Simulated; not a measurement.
# NbW: the effect of functional

The system is NbW.

```
CELL_PARAMETERS angstrom
1.64915 -2.31822 0.00000
1.64915 2.31822 0.00000
0.00000 0.00000 4.68868
ATOMIC_POSITIONS crystal
W 0.50000 0.50000 0.50000
Nb 0.00000 0.00000 0.00000
```

The cell comes from a database or a generator and needn't be the stable form of this composition.

The cell isn't the ideal one: volume scaled by 1.06.

Alike in all runs:

- Program: an electronic-structure code
- Task: single point
- Potentials or basis: built-in PAW
- k mesh: 10 × 10 × 6
- Occupations: fermi-dirac, width 0.05 eV
- Spin: no spin polarisation

```csv
functional,cutoff,pressure (GPa)
LDA,420 eV (not typed: the program's choice for these potentials),-22.4
PBEsol,420 eV (not typed: the program's choice for these potentials),-18.2
r2SCAN,500 eV (not typed: the program's choice for these potentials),?
```

**Question.** What does the run with functional r2SCAN give?

**Answer.** Pressure -14.2 GPa.

Caveats: the PAW data sets come from PBE, with cores solved anew for the run's functional, which leaves a small shift of forces and pressure.

Runs at the PBE level aren't shown here.

Wall time of the runs with 2 atoms in the input: LDA single point, 2.9 s; PBEsol single point, 4.1 s; r2SCAN single point, 9.1 s. They ran on one thread of Intel Xeon at 2.3 GHz. The times give a sense of scale, and aren't a controlled comparison. The hosts were shared with other jobs. The program was a development build.
